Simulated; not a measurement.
Clean, relaxed (111) surface of Al, space group Fm-3m (No. 225) (top face towards +c; atoms held fixed, by place in the list: 1, 2):

```xyz
4
Lattice="2.8394 0.0000 0.0000 -1.4197 2.4590 0.0000 0.0000 0.0000 23.9551" Properties=species:S:1:pos:R:3 pbc="T T T"
Al    1.4197    0.8197    8.5000
Al    0.0000    1.6393   10.8184
Al    0.0000    0.0000   13.1091
Al    1.4197    0.8197   15.4351
```

These are results of an electronic-structure code, DFT PBEsol, scalar-relativistic, plane waves, PAW, not measurements. Plane waves to 420 eV, a k mesh through Γ of 12×12×1 on the computed 4-atom cell and Gaussian smearing (0.10 eV); no spin polarisation. The cell repeats along c with a dipole correction in the vacuum.

H (atom) is put at the top (Al) at (0.67, 0.33) site, one adsorbate per 7.0 Å², and relaxed. The adsorption energy is E(slab + adsorbate) − E(slab) − E(free adsorbate, spin-polarised where open-shell). Heights count from the highest slab atom after relaxation. Bonded neighbours lie within 1.25 times the sum of covalent radii (1.35 for H) and, on that scale, within 12 % of the closest. With the adsorbate the cell is lengthened along c to keep the vacuum.

Question: How strongly does it bind, and where does its anchoring atom end?

Answer: -1.98 eV; at (0.67, 0.33), 1 bonded neighbour (Al).

Question: How high does its anchoring atom sit over the highest slab atom, and what is the shortest contact with the surface?

Answer: 1.61 Å; H–Al 1.61 Å.

Question: The clean face has a work function of 4.10 eV. How does the adsorbate change it?

Answer: By +1.70 eV.

Each end is the local minimum or symmetric point that its start leads to. The slab is only 7.0 Å thick, so the energies aren't converged with thickness.

For at least one of the starts the bottom face's work function also shifts by over 0.1 eV: the slab is too thin to screen the adsorbate, so the work functions aren't converged with thickness.

The adsorbed runs have no spin polarisation, so weakly bound open-shell ends lie too high.

Wall time of the runs, where recorded: PBEsol cell relaxation, 1.8 s on 4 threads of Arm Neoverse V1; PBEsol single point, 27 s on one thread (processor not recorded); PBEsol relaxation (4 runs, 4 to 5 atoms), 17 s to 2.4 min each on one thread of Arm Neoverse V1. Launch command of the longest: `dft run input.yaml --threads 1 --pin off --max-ram 2560MiB --backend cpu --events-out ev --progress --plain --runs-dir out`. This isn't a like-for-like benchmark. Some hosts were shared with other jobs. The program was a development build.
